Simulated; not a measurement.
KYO2: distorted cells

Method: DFT PBEsol, scalar-relativistic, plane waves, PAW.

Plane waves to 420 eV, a k mesh through Γ of 9×9×9 on the computed 4-atom cell and Gaussian smearing (0.02 eV); no spin polarisation.

Reference cell:

```xyz
4
Lattice="1.7282 0.9978 6.1941 -1.7282 0.9978 6.1941 0.0000 -1.9956 6.1941" Properties=species:S:1:pos:R:3 pbc="T T T"
K     0.0000    0.0000    0.0000
Y     0.0000    0.0000    9.2911
O     0.0000    0.0000    4.2503
O     0.0000    0.0000   14.3320
```

Each variant moves atoms of this cell by the vectors given, if any (Å), and then applies a symmetric strain (tensor components, Cartesian axes). The reference cell isn't relaxed at this level. Energies are per atom at zero smearing, counted from the lowest variant. Pressure is positive in compression.

1. strain (xx yy zz yz xz xy, %) -4.79 -4.79 -1.80 0.00 0.00 0.00; moves: O3 (0.000, 0.000, -0.354); O4 (0.000, 0.000, 0.354)
2. strain (xx yy zz yz xz xy, %) -1.30 -1.30 7.70 0.00 0.00 0.00; moves: O3 (0.000, 0.000, -0.141); O4 (0.000, 0.000, 0.141)
3. strain (xx yy zz yz xz xy, %) -1.44 -0.96 -2.58 -0.51 -1.00 0.15; moves: K1 (0.120, -0.018, 0.157); Y2 (-0.062, -0.027, -0.033); O3 (-0.135, 0.100, -0.048); O4 (0.076, -0.055, -0.075)
4. strain (xx yy zz yz xz xy, %) 3.01 6.57 -4.06 -6.00 0.00 0.00; moves: K1 (0.017, 0.000, 0.000); Y2 (0.032, 0.000, 0.000); O3 (-0.024, 0.020, 0.012); O4 (-0.024, -0.020, -0.012)
5. strain (xx yy zz yz xz xy, %) -6.98 -6.98 2.02 0.00 0.00 0.00; moves: O3 (0.000, 0.000, -0.212); O4 (0.000, 0.000, 0.212)
6. strain (xx yy zz yz xz xy, %) -1.74 0.15 -0.26 0.26 -2.00 1.11; moves: K1 (0.138, 0.002, -0.032); Y2 (-0.020, 0.087, 0.014); O3 (-0.071, -0.033, 0.004); O4 (-0.047, -0.056, 0.014)
7. strain (xx yy zz yz xz xy, %) -0.98 -0.98 -6.98 0.00 0.00 0.00; moves: O3 (0.000, 0.000, 0.212); O4 (0.000, 0.000, -0.212)
8. strain (xx yy zz yz xz xy, %) -6.41 -6.41 2.59 0.00 0.00 0.00; moves: O3 (0.000, 0.000, 0.085); O4 (0.000, 0.000, -0.085)

```tsv
result	ΔE (meV/atom)	P (GPa)	largest force (eV/Å)	gap on mesh (eV)
A	0.0	1.49	0.93	4.06
B	681.5	39.20	6.68	2.11
C	90.5	2.62	2.20	3.52
D	46.9	0.81	1.28	2.92
E	69.2	-6.04	0.49	3.60
F	395.0	32.36	4.74	3.01
G	67.6	8.95	0.68	3.67
H	43.2	5.28	1.11	3.91
```

(1) Which variant gave which result?

An odd mesh misses points on the zone edge, so a gap read on it can be too wide.

## Answers

(1) A is 6, B is 1, C is 7, D is 2, E is 4, F is 5, G is 8, H is 3.

Timing: 8 timed runs behind this (PBEsol single point; inputs of 4 atoms) took 5.3 to 61 s of wall time each (median 8.5 s), on one thread (processor not recorded). The program was a development build.
